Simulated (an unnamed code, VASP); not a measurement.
# BN (Qingsongite): VASP beside the unnamed code

One calculation is typed for both programs; each brings its own data sets. How far apart do they land? The cell is taken from a series of runs on this material, whose earlier steps may have relaxed, scaled, displaced or heated it; both programs get it as it stands.

Method: plane waves, with VASP 6.6.1 beside it; PBEsol, in the unnamed code.

## 1. Starting point

It takes space group F-43m (No. 216, cubic). Conventional cell: a = 3.615 Å, b = 3.615 Å, c = 3.615 Å, α = 90.00°, β = 90.00°, γ = 90.00°. Nearest to B lie 4 N at 1.57 Å. N has 4 B at 1.57 Å nearest. Farther neighbours and most contacts between anions are not listed.

As a file:

```xyz
2
Lattice="0.0000 1.8075 1.8075 1.8075 0.0000 1.8075 1.8075 1.8075 0.0000" Properties=species:S:1:pos:R:3 pbc="T T T"
B     0.0000    0.0000    0.0000
N     0.9038    0.9038    0.9038
```

## 2. VASP: relaxation of cell and atoms, PBEsol

The relaxed volume is the usual yardstick between codes: in a stiff, nearly cubic crystal its relative difference is about their pressure difference at one cell divided by the bulk modulus.

Lines of VASP's logs that name or quote its potential files are left out.

The input, INCAR:

```
SYSTEM = BN
PREC = Accurate
ENCUT = 600
EDIFF = 1E-07
NELM = 120
ISMEAR = 0
SIGMA = 0.02
LREAL = .FALSE.
ALGO = Normal
GGA = PS
NBANDS = 10
LORBIT = 11
LWAVE = .FALSE.
LCHARG = .FALSE.
ISIF = 3
IBRION = 2
NSW = 80
EDIFFG = -0.005
LASPH = .TRUE.
GGA_COMPAT = .FALSE.
NELMIN = 4
EFERMI = MIDGAP
```

The input, POSCAR:

```
BN
1.0
    0.0000000000      1.8075000000      1.8075000000
    1.8075000000      0.0000000000      1.8075000000
    1.8075000000      1.8075000000      0.0000000000
B N
1 1
Direct
    0.0000000000      0.0000000000      0.0000000000
    0.2500000000      0.2500000000      0.2500000000
```

The input, KPOINTS:

```
Automatic mesh
0
Gamma
10 10 10
0 0 0
```

Potentials, in the order of the species: B and N (PBE family, release 64).

Started as:

```bash
mpirun -np 1 vasp_std
```

Numbers of over 12 decimals in the logs are rounded to 6 here.

What it wrote:

```text
[banner, memory and clock lines left out]
running    1 mpi-ranks, on    1 nodes
 distrk:  each k-point on    1 cores,    1 groups
 distr:  one band on    1 cores,    1 groups

 POSCAR found type information on POSCAR B N
 POSCAR found :  2 types and       2 ions
|                                                                             |
|               ----> ADVICE to this user running VASP <----                  |
|                                                                             |
|     You enforced a specific xc type in the INCAR file but a different       |
|     [... a line on the potential file left out ...]
|     I HOPE YOU KNOW WHAT YOU ARE DOING!                                     |
|                                                                             |

 LDA part: xc-table for (Slater+PW92), standard interpolation
 POSCAR, INCAR and KPOINTS ok, starting setup
 FFT: planning ... GRIDC
 FFT: planning ... GRID_SOFT
 FFT: planning ... GRID
 WAVECAR not read
 entering main loop
       N       E                     dE             d eps       ncg     rms          rms(c)
DAV:   1     0.147543055884E+02    0.14754E+02   -0.53067E+03   948   0.882E+02
DAV:   2    -0.186533554942E+02   -0.33408E+02   -0.32037E+02  1182   0.200E+02
DAV:   3    -0.192947406431E+02   -0.64139E+00   -0.64025E+00  1114   0.237E+01
DAV:   4    -0.192957119137E+02   -0.97127E-03   -0.97123E-03  1038   0.101E+00
DAV:   5    -0.192957128900E+02   -0.97628E-06   -0.97632E-06  1080   0.329E-02    0.653E+00
DAV:   6    -0.184547239902E+02    0.84099E+00   -0.27712E+00  1158   0.108E+01    0.324E+00
DAV:   7    -0.183707910194E+02    0.83933E-01   -0.92818E-02  1032   0.262E+00    0.185E+00
DAV:   8    -0.183502781885E+02    0.20513E-01   -0.34996E-02  1052   0.137E+00    0.182E-01
DAV:   9    -0.183502971882E+02   -0.19000E-04   -0.69676E-04  1028   0.255E-01    0.739E-02
DAV:  10    -0.183503146644E+02   -0.17476E-04   -0.59134E-05  1046   0.775E-02    0.131E-02
DAV:  11    -0.183503164651E+02   -0.18007E-05   -0.39445E-06  1086   0.162E-02    0.710E-03
DAV:  12    -0.183503165202E+02   -0.55047E-07   -0.10046E-06  1050   0.738E-03    0.340E-04
DAV:  13    -0.183503165174E+02    0.27720E-08   -0.13748E-08   542   0.128E-03
   1 F= -.18350317E+02 E0= -.18350317E+02  d E =-.183503E+02
 curvature:   0.00 expect dE= 0.000E+00 dE for cont linesearch  0.000E+00
 trial: gam= 0.00000 g(F)=  0.230E-49 g(S)=  0.275E-02 ort = 0.000E+00 (trialstep = 0.100E+01)
 search vector abs. value=  0.275E-02
 bond charge predicted
       N       E                     dE             d eps       ncg     rms          rms(c)
DAV:   1    -0.183535667526E+02   -0.32502E-02   -0.96135E-02   998   0.269E+00    0.416E-01
DAV:   2    -0.183504509912E+02    0.31158E-02   -0.12767E-02  1092   0.814E-01    0.115E-01
DAV:   3    -0.183503025835E+02    0.14841E-03   -0.42027E-04   982   0.183E-01    0.448E-02
DAV:   4    -0.183502582154E+02    0.44368E-04   -0.55514E-05  1034   0.591E-02    0.132E-02
DAV:   5    -0.183502575716E+02    0.64384E-06   -0.26868E-06  1044   0.131E-02    0.803E-03
DAV:   6    -0.183502578184E+02   -0.24683E-06   -0.10322E-07   602   0.393E-03    0.293E-04
DAV:   7    -0.183502577906E+02    0.27786E-07   -0.71008E-09   490   0.808E-04
   2 F= -.18350258E+02 E0= -.18350258E+02  d E =0.587268E-04
 trial-energy change:    0.000059  1 .order    0.000075   -0.002749    0.002899
 step:   0.4911(harm=  0.4867)  dis= 0.00000  next Energy=   -18.350993 (dE=-0.677E-03)
 bond charge predicted
       N       E                     dE             d eps       ncg     rms          rms(c)
DAV:   1    -0.183518567966E+02   -0.15990E-02   -0.24807E-02   998   0.136E+00    0.212E-01
DAV:   2    -0.183510459819E+02    0.81081E-03   -0.33515E-03  1082   0.415E-01    0.583E-02
DAV:   3    -0.183510078890E+02    0.38093E-04   -0.10704E-04   978   0.928E-02    0.227E-02
DAV:   4    -0.183509957079E+02    0.12181E-04   -0.14450E-05  1036   0.300E-02    0.662E-03
DAV:   5    -0.183509952850E+02    0.42295E-06   -0.70478E-07  1026   0.668E-03    0.405E-03
DAV:   6    -0.183509951276E+02    0.15739E-06   -0.27018E-08   500   0.202E-03    0.159E-04
DAV:   7    -0.183509951416E+02   -0.13994E-07   -0.19524E-09   482   0.427E-04
   3 F= -.18350995E+02 E0= -.18350995E+02  d E =-.678624E-03
 curvature:  -0.24 expect dE=-0.590E-09 dE for cont linesearch -0.590E-09
 trial: gam= 0.00000 g(F)=  0.159E-47 g(S)=  0.242E-08 ort =-0.258E-05 (trialstep = 0.898E+00)
 search vector abs. value=  0.252E-08
 reached required accuracy - stopping structural energy minimisation
```

Parts of OUTCAR (step 2):

```text
ion  position               nearest neighbor table
   1  0.000  0.000  0.000-   2 1.57   2 1.57   2 1.57   2 1.57
   2  0.250  0.250  0.250-   1 1.57   1 1.57   1 1.57   1 1.57

  LATTYP: Found a face centered cubic cell.
 ALAT       =     3.6150000000

 Subroutine GETGRP returns: Found 24 space group operations
 (whereof 24 operations were pure point group operations)

The static configuration has the point symmetry T_d .

 Found     47 irreducible k-points:

   k-points           NKPTS =     47   k-points in BZ     NKDIM =     47   number of bands    NBANDS=     10

   dimension x,y,z NGX =    20 NGY =   20 NGZ =   20
   dimension x,y,z NGXF=    40 NGYF=   40 NGZF=   40

   ENCUT  =  600.0 eV  44.10 Ry    6.64 a.u.   5.11  5.11  5.11*2*pi/ulx,y,z

   NELECT =       8.0000    total number of electrons

 k-points in reciprocal lattice and weights: Automatic mesh
   0.00000000  0.00000000  0.00000000       0.001
   0.10000000  0.00000000  0.00000000       0.008
   0.20000000  0.00000000  0.00000000       0.008
   0.30000000  0.00000000  0.00000000       0.008
   0.40000000  0.00000000  0.00000000       0.008
   0.50000000  0.00000000  0.00000000       0.004
   0.10000000  0.10000000  0.00000000       0.006
   0.20000000  0.10000000  0.00000000       0.024
   0.30000000  0.10000000  0.00000000       0.024
[...]
-0.30000000  0.40000000  0.20000000       0.024
  -0.30000000  0.50000000  0.20000000       0.012

 average (electrostatic) potential at core
       1 -24.3962       2 -60.3133

 E-fermi :   9.5901

 k-point     1 :       0.0000    0.0000    0.0000
  band No.  band energies     occupation
      1     -12.8842      2.00000
      2       7.4480      2.00000
      3       7.4480      2.00000
      4       7.4480      2.00000
      5      16.2421      0.00000
      6      16.2421      0.00000
      7      16.2421      0.00000
      8      17.8285      0.00000
      9      32.0885      0.00000
    ...

 k-point     2 :       0.1000    0.0000    0.0000
  band No.  band energies     occupation
      1     -12.6384      2.00000
      2       6.1630      2.00000
      3       7.1902      2.00000
      4       7.1902      2.00000
      5      16.5191      0.00000
      6      16.6313      0.00000
      7      16.6313      0.00000
      8      18.6273      0.00000
      9      31.7363      0.00000
    ...

 k-point     3 :       0.2000    0.0000    0.0000
  band No.  band energies     occupation
      1     -11.9144      2.00000
      2       3.4173      2.00000
      3       6.6117      2.00000
      4       6.6117      2.00000
      5      16.9095      0.00000
      6      17.4314      0.00000
      7      17.4314      0.00000
      8      20.2730      0.00000
      9      30.9876      0.00000
    ...

  Total        0.0001830      0.0001830      0.0001830      0.0000000      0.0000000     -0.0000000
  in kB        0.0249981      0.0249981      0.0249981      0.0000000      0.0000000     -0.0000000
  external PRESSURE =       0.0249981 kB  Pullay stress =       0.0000000 kB

  energy-cutoff  :      600.00
  volume of cell :       11.73
      direct lattice vectors                 reciprocal lattice vectors
     0.000000000  1.803327254  1.803327254    -0.277265260  0.277265260  0.277265260
     1.803327254  0.000000000  1.803327254     0.277265260 -0.277265260  0.277265260
     1.803327254  1.803327254 -0.000000000     0.277265260  0.277265260 -0.277265260

 POSITION                                       TOTAL-FORCE (eV/Angst)
 -----------------------------------------------------------------------------------
      0.00000      0.00000      0.00000         0.000000      0.000000      0.000000
      0.90166      0.90166      0.90166        -0.000000     -0.000000     -0.000000
 -----------------------------------------------------------------------------------
    total drift:                                0.000000      0.000000      0.000000

  FREE ENERGIE OF THE ION-ELECTRON SYSTEM (eV)
  ---------------------------------------------------
  free  energy   TOTEN  =       -18.3509951416 eV

  energy  without entropy=      -18.3509951416  energy(sigma->0) =      -18.35099514

 reached required accuracy - stopping structural energy minimisation

 total charge
# of ion       s       p       d       tot
------------------------------------------
    1        0.678   1.370   0.000   2.047
    2        1.205   2.750   0.000   3.955
--------------------------------------------------
tot          1.882   4.120   0.000   6.002

[... 3 further parts left out ...]
```

CONTCAR:

```
BN
   1.00000000000000
     0.0000000000000000    1.8033272537637168    1.8033272537637168
     1.8033272537637168    0.0000000000000000    1.8033272537637168
     1.8033272537637168    1.8033272537637168   -0.0000000000000000
  B               N
     1     1
Direct
     0.0000000000000000    0.0000000000000000    0.0000000000000000
     0.2500000000000000    0.2500000000000000    0.2500000000000000
```

## 3. The unnamed code: relaxation of cell and atoms, PBEsol

The unnamed code runs on its default PAW (the set named soft_2) files.

The same cell, functional, mesh and smearing now go to the unnamed code, which takes its cutoff from its data sets.

The input, input.yaml:

```yaml
crystal:
  lattice:
    - [0.0, 1.8075, 1.8075]
    - [1.8075, 0.0, 1.8075]
    - [1.8075, 1.8075, 0.0]
  atoms:
    - { symbol: B, position: [0.0, 0.0, 0.0] }
    - { symbol: "N", position: [0.25, 0.25, 0.25] }
kpoints:
  mp_grid: { grid: [10, 10, 10] }
hamiltonian:
  xc: pbesol
scf:
  occupations: { method: gaussian, width: 0.02 }
output:
  forces: true
  stress: true
  eigenvalues: true
relax:
  adjacent_minimum: "off"
  f_tol: 0.005
  max_steps: 60
  cell: { stress_tol: 0.03 }
```

Started as:

```bash
dft run input.yaml --threads 4 --pin off --max-ram 8192MiB --backend cpu --events-out ev --progress --plain --runs-dir out
```

What it wrote:

```text
Engine: dft, aarch64-unknown-linux-gnu
Pseudopotentials: kind: paw
Pseudopotential: B, paw, valence charge 3, recommended cutoff 420 eV (normal), B.paw
Pseudopotential: N, paw, valence charge 5, recommended cutoff 420 eV (normal), N.paw
Functional definition: PBEsol
  exchange = pbesol_x
  correlation = pbesol_c
Crystal: 2 atoms, lattice volume = 11.810 Å³
Basis set: ecut = 420 eV, 259 PW (Γ), exchange–correlation on 36×36×36 points (8 copies of the dense FFT grid, shifted against one another)
Bands: 8, of which v1, the nominal top of the filled ones, is band 4 counted from 1 (3 counted from 0)
Symmetry: 24 space group operations
Space group: F-43m (ITA 216), of the structure as read, at distance tolerance 2.3e-5 Å
k-points: 47 of 1000 (time reversal used)
Non-local potential: B, projectors of the file, l = 0: 2, l = 1: 2, l = 2: 1
Non-local potential: N, projectors of the file, l = 0: 2, l = 1: 2, l = 2: 1
PAW form: soft (Blöchl's): semilocal exchange-correlation on the pseudo side does not see the compensation charge
PAW frozen core: B, regenerated for the run's functional, and the local potential with it (the file was generated under x = pbe(κ = 0.804, μ = 0.219515), c = pbe(β = 0.066725))
PAW frozen core: N, regenerated for the run's functional, and the local potential with it (the file was generated under x = pbe(κ = 0.804, μ = 0.219515), c = pbe(β = 0.066725))
PAW one-centre angular grid: B, 110 points (default); XC on 64 Gauss nodes
PAW one-centre angular grid: N, 110 points (default); XC on 64 Gauss nodes
Initial density: superposition of atomic densities (neutral atoms: chi_scale 0, normalization atom), corrected by the library's trained network
Initial wavefunctions: pseudopotential atomic-orbital guess
Functional: x = pbesol(κ = 0.804, μ = 0.123457), c = pbesol(β = 0.046)
SCF iter   1: F=—  HF=-533.837855 eV  |F-HF|=—  |Δ(HF+E_count)|=         —  Δρ=8.93e-3  dr2=7.24e-3  ethr=1.77e-3  ⟨swp⟩=4.7  Hψ=2411  notcnv=0
preconditioner: auto → none  [insulator: Δε(μ)=4.209 eV  Ē_g=19.920 eV  σ=0.020 eV  W_gap=1.00  n_scr=0 (ndim 8)  ℏωp=30.6 eV  f_vac=0.000  D(μ)=0.00/eV (n_scr^D=0)  ε∞_Penn≈3.4]
SCF iter   2: F=—  HF=-533.835666 eV  |F-HF|=—  |Δ(HF+E_count)|=   2.19e-3  Δρ=2.53e-3  dr2=5.85e-4  ethr=9.04e-5  ⟨swp⟩=2.4  Hψ=994  notcnv=0
SCF iter   3: F=—  HF=-533.835494 eV  |F-HF|=—  |Δ(HF+E_count)|=   1.72e-4  Δρ=8.35e-4  dr2=5.95e-5  ethr=7.31e-6  ⟨swp⟩=2.9  Hψ=622  notcnv=0
SCF iter   4: F=—  HF=-533.835484 eV  |F-HF|=—  |Δ(HF+E_count)|=   1.08e-5  Δρ=1.53e-4  dr2=1.52e-6  ethr=7.44e-7  ⟨swp⟩=2.0  Hψ=564  notcnv=0
iter 5 did not close the SCF: its close was put off for the readings that it lacked (scf_convergence_deferred on its scf_iter line)
SCF iter   5: F=-533.835484 eV  HF=-533.835484 eV  |F-HF|=2.35e-9  |Δ(HF+E_count)|=   1.52e-7  Δρ=9.68e-6  dr2=4.25e-9  ethr=1.90e-8  ⟨swp⟩=2.0  Hψ=558  notcnv=0
SCF iter   6: F=-533.835484 eV  HF=-533.835484 eV  |F-HF|=2.43e-11  |Δ(HF+E_count)|=   2.88e-9  Δρ=8.12e-7  dr2=1.71e-11  ethr=5.32e-11  ⟨swp⟩=1.1  Hψ=1197  notcnv=0
SCF 1 converged in 6 iterations: F = -533.835484 eV  dr2 = 1.71e-11
  greatest PAW one-centre occupation: 0.784 electrons in one spin orbital (limit 2), on the N atom at site 1 (counted from 0), in its partial waves of l = 0
relax step   1: F+E_penalty+E_count = -533.83548373 eV  Δ(F+E_penalty+E_count) = +0.000e0 eV  max|allowed force component| = 4.256e-16 eV/Å  Δτ_max = 0.0000 Å  P = -2.943 GPa  Ω = 11.810 Å³  (6 SCF iters, dr2 threshold 1.00e-7 eV, accepted)
[...]
relax step   2: F+E_penalty+E_count = -533.83652201 eV  Δ(F+E_penalty+E_count) = -1.038e-3 eV  max|allowed force component| = 1.278e-16 eV/Å  Δτ_max = 0.0000 Å  P = -1.217 GPa  Ω = 11.758 Å³  energy of the carried Pulay correction = +3.594e-4 eV  (4 SCF iters, dr2 threshold 2.00e-7 eV, accepted)
[...]
relax step   3: F+E_penalty+E_count = -533.83691300 eV  Δ(F+E_penalty+E_count) = -3.910e-4 eV  max|allowed force component| = 1.434e-16 eV/Å  Δτ_max = 0.0000 Å  P = +0.010 GPa  Ω = 11.722 Å³  energy of the carried Pulay correction = +6.121e-4 eV  (4 SCF iters, dr2 threshold 2.00e-7 eV, accepted)
[...]
relax step   4: F+E_penalty+E_count = -533.83647331 eV  Δ(F+E_penalty+E_count) = +4.397e-4 eV  max|allowed force component| = 1.191e-16 eV/Å  Δτ_max = 0.0000 Å  P = -0.076 GPa  Ω = 11.722 Å³  stress off target by 7.57e-2 GPa  SCF on the basis re-selected at this cell (its energy is not comparable with the rows above)  (5 SCF iters)
[...]
relax step   5: F+E_penalty+E_count = -533.83648909 eV  Δ(F+E_penalty+E_count) = -1.578e-5 eV  max|allowed force component| = 1.382e-16 eV/Å  Δτ_max = 0.0000 Å  P = -0.001 GPa  Ω = 11.719 Å³  energy of the carried Pulay correction = +1.525e-5 eV  (3 SCF iters, dr2 threshold 1.43e-8 eV, accepted)
[...]
relax step   6: F+E_penalty+E_count = -533.83648909 eV  Δ(F+E_penalty+E_count) = -5.728e-10 eV  max|allowed force component| = 1.278e-16 eV/Å  Δτ_max = 0.0000 Å  P = -0.001 GPa  Ω = 11.719 Å³  stress off target by 1.42e-3 GPa  SCF on the basis re-selected at this cell (its energy is not comparable with the rows above)  (4 SCF iters)
basis re-selected at this cell: Δ(F+E_penalty+E_count) = -5.728e-10 eV, ΔP = -0.000 GPa vs the last step (what re-selecting the basis moved, of the pressure what is left beyond the Pulay correction that the steps carried, after the strain that the cell walked since its last selection, with what the two solves' SCF thresholds leave and, on support functions, any second-order correction that the steps lacked; it is no  [...]
SCF converged after 4 iterations
Free energy (F): -533.836489 eV
Harris-Foulkes:  -533.836489 eV  (|F-HF|=4.55e-13)
Internal energy: -533.836489 eV  (E = F + TS)
E sigma→0 (E₀):  -533.836489 eV
Fermi energy:    13.407897 eV
--- Per-component energies (eV) ---
  E_band       = 26.596184
  E_kinetic    = 185.423828
  E_local      = -173.624955  (includes V_loc(G=0)·N_el)
  E_nonlocal   = 56.768475
  E_hartree    = 48.234394
  E_xc         = -92.783227
  E_vxc        = -115.835133  (∫ρ·V_xc dr)
  E_paw        = -198.588037  (= ΣΔE_a)
  E_vpaw       = -22.604923  (= ΣTr[D̂ρ^β])
  E_aug_tail   = 0.000101  (compensation charges beyond the density's cutoff)
  E_ewald      = -359.309877
  E_core_change = 0.042810  (= ΣΔE_core)
  E_smearing   = -0.000000  (= −TS)
  E_closure    = 0.000000  (closes the sum)
  Σ components = -533.836489   (vs F -533.836489, Δ=0.00e0)
--- Forces (eV/Å), atoms counted from 1 ---
  atom   1  B      0.00000000    -0.00000000    -0.00000000
  atom   2  N     -0.00000000    -0.00000000    -0.00000000
  max |Σ_I F_I| component: 3.00e-16 eV/Å
--- Stress (GPa, compression-positive) ---
       -0.001424       0.000000       0.000000
        0.000000      -0.001424       0.000000
       -0.000000       0.000000      -0.001424
  P = ⅓ Tr σ = -0.0014 GPa (-0.014 kbar)
--- Band table (eV; the first three rows and the last of 47) ---
  k-point 0: bands = ["-9.0815", "11.2589", "11.2589", "11.2589", "20.0656", "20.0656", "20.0656", "21.6247"]
  k-point 1: bands = ["-8.8353", "9.9756", "11.0024", "11.0024", "20.3379", "20.4544", "20.4544", "22.4293"]
  k-point 2: bands = ["-8.1105", "7.2287", "10.4236", "10.4236", "20.7231", "21.2538", "21.2538", "24.0813"]
  k-point 46: bands = ["-3.0913", "3.2791", "4.5672", "4.7611", "19.9070", "24.2342", "25.4099", "27.3142"]
--- Relaxed structure (4 steps of the walk, 4 accepted, 2 SCFs on fresh bases) ---
  F+E_penalty+E_count = -533.83648909 eV   max|allowed force component| = 1.278e-16 eV/Å   (the final SCF, on the basis selected at the relaxed cell)
  cell:  # Å, volume = 11.7194 Å³
    - [0, 1.802846, 1.802846]
    - [1.802846, 0, 1.802846]
    - [1.802846, 1.802846, 0]
  atoms:
    - { symbol: B, position: [0, 0, 0] }
    - { symbol: N, position: [0.250000, 0.250000, 0.250000] }
```

The job ended after 1.6 s (4 threads of Arm Neoverse V1, shared host; peak memory 0.27 GiB).

## 4. Differences

Known differences besides the potentials themselves: the cutoff is 420 eV in the unnamed code and 600 eV in VASP; the unnamed code makes its cores anew for this functional, VASP keeps those of its PBE data sets; the unnamed code adds a Pulay correction to the stress that steers its cell, VASP none. Total energies have different zeros and are not compared.

Compared:

```csv
quantity,unnamed code,VASP,difference
volume (Å³),11.72,11.73,-0.08 %
"edge a after relaxation, in the typed setting (Å)",2.550,2.550,-0.03 %
```

## 5. Summary of results

| Item | Value |
| --- | --- |
| difference in volume (relaxation of cell and atoms, PBEsol) | -0.080 % |

In words: The difference in volume is -0.080 % (relaxation of cell and atoms, PBEsol), within the 1.2 % picked in this series as the mark of a large difference, as far as the stopping tolerances let one tell. How closely two codes agree says nothing of how well the functional describes the real material.

[Lines on the potential files, build, host, timing and source positions are cut from VASP's logs without a mark.]

[Logs are printed without paths, hosts, clocks, repeated set-up lines and the standing remarks that a program may print on its own settings, such as how far it seeks lower states.]

[Hosts, paths, dates, database ids (printed as entryN), source tags and the programs' standing remarks are cut or masked in the printed files.]

[VASP runs that did not converge can be left out without a line of their own.]
